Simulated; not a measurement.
SnO$_{2}$: Ti on a Sn site

All numbers below come from DFT PBE, scalar-relativistic, plane waves, PAW. Run with 420 eV cutoff, 2×2×2 k-mesh, shifted by half a step, Gaussian smearing of 0.01 eV, collinear spin.

Host crystal, relaxed:

```yaml
crystal:
  lattice:
    - [4.82652, 0.00000, 0.00000]
    - [0.00000, 4.82837, 0.00000]
    - [0.00000, 0.00000, 3.23817]
  atoms:
    - { symbol: Sn, position: [0.50000, 0.50000, 0.50000] }
    - { symbol: Sn, position: [0.00000, 0.00000, 0.00000] }
    - { symbol: O, position: [0.30650, 0.30666, 0.00000] }
    - { symbol: O, position: [0.80650, 0.19334, 0.50000] }
    - { symbol: O, position: [0.19350, 0.80666, 0.50000] }
    - { symbol: O, position: [0.69350, 0.69334, 0.00000] }
```

Supercell of 48 atoms, rows in host cell vectors: 1 -1 -2; 1 1 2; -1 -1 2. Atoms relax at the host's cell, keeping the symmetry that the supercell leaves at the site. The cell is small, so energies carry finite-size errors of tenths of an eV. The host's Kohn–Sham gap is 0.68 eV. Atoms are taken from and returned to the elements' standard states. Charged cells are corrected for image charges with the computed static dielectric tensor (mean 13.0) and aligned with the host's potential at far atoms (alignment terms reach 0.25 eV; the program doubts the alignment in some charges, where it is up to 0.06 eV). No band-filling term is added, and the Fermi level counts from the host's valence band top.

Starting moments were lost in some runs.

Defect: Ti on a Sn site set at (0.500, 0.500, 0.500) of the host cell. Before relaxation its nearest neighbours are 6 O at 2.09 Å.

```tsv
charge	E_f at the valence band top (eV)	over the neutral state (eV)	moment (μB)	largest move (Å)	atoms near the site
+1	-3.59	0.27	0.50	0.10	4 O at 2.00 Å, 2 O at 2.02 Å
0	-3.86	0.00	0.00	0.09	4 O at 2.00 Å, 2 O at 2.03 Å
-1	-1.79	2.07	0.47	0.10	4 O at 2.00 Å, 2 O at 2.02 Å
```

Among the charges computed the stable one is 0 at the valence band top and stays so across the gap. In charge +1, -1 the extra carrier would gain by moving to a band edge of the host, so it isn't bound in the gap. In charge +1, -1 the cell has partly filled bands: a level of the defect may be part filled, the carrier may sit in the host's bands, or levels may cross between the k points, so transitions that involve it are doubtful. Fractional moments come from partly filled bands of the small cell.

Timing: 7 of the runs behind this (inputs of 2 to 48 atoms) took 5.6 s to 5.4 min of wall time each (median 39 s), on 1 to 4 threads of Arm Neoverse V1 (where recorded). For example: PBE single point, 14 s on 4 threads; PBE relaxation (3 runs), 3.7 to 5.4 min each on 4 threads. Launch command of the longest: `dft run input.yaml --threads 4 --pin off --max-ram 6144MiB --backend cpu --events-out ev --progress --plain --runs-dir out`. The times give a sense of scale, and aren't a controlled comparison. Some machines were shared, and the program was a development build.
